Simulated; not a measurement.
**Questions on the electronic state of ScCuO2**

ScCuO2 is taken in the coordinates of a database entry, unrelaxed (space group R-3m, primitive cell doubled), 8 atoms in the cell. Forces or pressure are large there, so the entry is far from the computed equilibrium and may be faulty or of a sample under other conditions, or the chosen U doesn't suit it. Source: COD entry 1539824; it may be a high-temperature, high-pressure or metastable form.

```
Sc O Cu
1.0
     1.60775    0.92823    5.69633
    -3.21550    1.85647   11.39266
     0.00000   -1.85647    5.69633
Sc O Cu
2 4 2
Direct
  0.50000 0.25000 0.50000
  0.50000 0.75000 0.50000
  0.10520 0.05260 0.10520
  0.10520 0.55260 0.10520
  0.89480 0.44740 0.89480
  0.89480 0.94740 0.89480
  0.00000 0.00000 0.00000
  0.00000 0.50000 0.00000
```

Atoms are numbered from 1 in the order listed.

The calculation used DFT, PBE+U, PAW, plane waves, scalar-relativistic (development build ahead of 0.2.0).

```json
{"Hubbard term (Dudarev form)": "U − J = 5.7 eV on Cu d, on Löwdin-orthonormalised all-electron atomic orbitals", "Plane-wave cutoff": "420 eV", "k-point mesh": "6×3×6 (Γ-centred)", "Occupations": "Fermi–Dirac smearing, 0.1 eV", "Valence electrons": "84"}
```

Orders that need a larger cell or non-collinear spins weren't tried.

A plain SCF has the search for lower states switched off and ends at the first converged state.

Question: Which state comes out lowest among 17 converged runs with various starts and settings? Give the order, the site moments and the gap.

Answer: Non-magnetic, a gap of 3.02 eV on the k-mesh.

Machine: 2 threads of x86-64 server CPU, with other jobs on the host.

Question: About how long does the run “opposed moments +-, plain SCF [Cu7 1.00, Cu8 -1.00 μB]” take there, and how much memory does it need?

Answer: 12 s, 0.74 GiB (17 iterations, 34 k-points after symmetry).

Of two timed runs behind this (inputs of 8 atoms), the shorter needed 12 s of wall time and the longer 18 s, on 2 threads (processor not recorded).
